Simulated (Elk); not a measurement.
# MnPt: levels along high-symmetry lines

```xyz
2
Lattice="2.9507 0.0000 0.0000 0.0000 2.9507 0.0000 0.0000 0.0000 3.4537" Properties=species:S:1:pos:R:3 pbc="T T T"
Mn    0.0000    0.0000    0.0000
Pt    1.4754    1.4754    1.7269
```

Atoms are numbered in the order listed.

Structure from Materials Project entry mp-1670 (possibly hypothetical), not relaxed further.

Runs of this kind can end on a higher state of the open shell or of the magnetic order, so this needn't be the ground state of the method.

No spin–orbit coupling, which matters for the heavy atoms here.

Computed with DFT, PBE, all-electron APW+lo, Dirac cores, scalar-relativistic bands (Elk 11.2.3 with local patches).

The runs use a Γ-centred 11×11×10 k mesh, Fermi–Dirac smearing of 0.0816 eV, R·Kmax = 8 on the mean sphere radius, lmax = 10, spin-polarised from start moments Mn1 up, Pt2 up, ending with a cell moment of 4.41 μB; no run of a second program bears this one out, and levels, gaps and moments can depend on Elk's basis and start.

Points in fractions of the reciprocal vectors of this cell: Γ (0, 0, 0), X (0, 0.5, 0), M (0.5, 0.5, 0), Z (0, 0, 0.5), R (0, 0.5, 0.5), A (0.5, 0.5, 0.5). The path joins them by straight lines in the order Γ–X–M–Γ–Z–R–A–Z–X; legs that retrace an earlier one aren't tabulated. Energies are in eV from the Fermi level.

Is there a gap?

none: bands cross the Fermi level, a metal.

List the levels between -14 and 8 eV at the symmetry points.


Γ spin-up: -9.29, -5.94, -5.86, -3.47 (×2), -2.58, -2.30, -1.39, -0.60, -0.35 (×2), 4.25
Γ spin-down: -8.84, -5.16, -5.14, -2.43 (×2), -1.60, 0.84, 1.70, 2.37, 2.49 (×2), 4.84
X spin-up: -6.11, -4.57, -4.31, -3.94, -3.24, -2.92, -2.87, -2.35, -1.99, -1.93, -0.33, 0.52
X spin-down: -5.82, -4.06, -3.66, -3.36, -2.68, -1.75, 0.11, 0.17, 0.95, 1.03, 1.63, 3.27
M spin-up: -6.35, -5.80, -5.16 (×2), -1.33, -1.25, -0.86, -0.57, -0.09 (×2), 0.32 (×2), 5.32
M spin-down: -5.75, -4.85, -4.21 (×2), -0.11, 0.85 (×2), 0.95, 2.36, 2.72 (×2), 2.78, 6.75
Z spin-up: -6.91, -5.32, -4.93, -3.52, -2.68 (×2), -2.22 (×2), -1.72, -1.71, -1.66, -1.56
Z spin-down: -6.68, -4.62, -4.27, -2.42 (×2), -1.41, -1.33, -0.16, 1.14 (×2), 1.95 (×2)
R spin-up: -6.27, -6.18, -4.09, -3.96, -2.53, -2.33, -1.39, -0.87, -0.73, -0.60, -0.36, -0.25, 3.90, 6.63
R spin-down: -5.57, -5.46, -3.18, -2.87, -1.68, -0.23, -0.21, 0.34, 1.19, 2.49, 2.53, 2.58, 5.67
A spin-up: -5.31, -4.79 (×2), -3.74, -3.39 (×2), -1.78, -1.49, -1.35, -0.55, 5.85, 6.42 (×2), 6.74, 7.26
A spin-down: -5.03, -4.45 (×2), -1.28, -1.18, -0.87 (×2), -0.09, 2.23, 2.77, 6.01, 7.69 (×2)

The Elk run behind this (2 atoms in its input) took 6.8 min of wall time on one thread of Arm Neoverse V2. Launch command: `OMP_NUM_THREADS=1 elk`. The host was shared, so the time is rough.
